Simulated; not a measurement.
A run of the program is set up as follows.

The input input.yaml:

```yaml
crystal:
  lattice:
    - [8.27706003, 0.0, 0.0]
    - [0.0, 4.40433797, 2.4810154021]
    - [0.0, -4.40433797, 2.4810154021]
  atoms:
    - { symbol: Si, position: [0.06267094, 0.65976343, 0.33132652] }
    - { symbol: Si, position: [0.56267094, 0.33132652, 0.65976343] }
    - { symbol: Si, position: [0.43732906, 0.65976343, 0.33132652] }
    - { symbol: Si, position: [0.93732906, 0.33132652, 0.65976343] }
    - { symbol: O, position: [0.95668027, 0.96807212, 0.53467447] }
    - { symbol: O, position: [0.5, 0.39658322, 0.39658322] }
    - { symbol: O, position: [0.04331973, 0.53467447, 0.96807212] }
    - { symbol: O, position: [0.75, 0.42638748, 0.73876801] }
    - { symbol: O, position: [0.45668027, 0.53467447, 0.96807212] }
    - { symbol: O, position: [0.25, 0.73876801, 0.42638748] }
    - { symbol: O, position: [0.54331973, 0.96807212, 0.53467447] }
    - { symbol: O, position: [0.0, 0.39658322, 0.39658322] }
hamiltonian:
  xc: pbe
  pseudopotentials: { kind: paw }
kpoints:
  mp_grid: { grid: [4, 6, 6] }
scf:
  occupations: { method: fermi_dirac, width: 0.05 }
basis:
  ecutwfc: "600 eV"
output:
  forces: true
  stress: true
  eigenvalues: true
```

Potentials or basis: built-in PAW.

Run with:

```sh
$ dft run input.yaml --threads 4 --pin off --max-ram 11264MiB --backend cpu --events-out ev --progress --plain --runs-dir out
```

(1) Predict the largest force.

(2) Predict the band gap on the k mesh.

Results:

(1) 0.273 eV/Å.

(2) 5.80 eV, direct.

Run time: the PBE single point behind this (12 atoms in its input) took 12 s on 4 threads of Arm Neoverse V1, with a peak memory of 0.79 GiB. The host was shared, and the program was a development build.
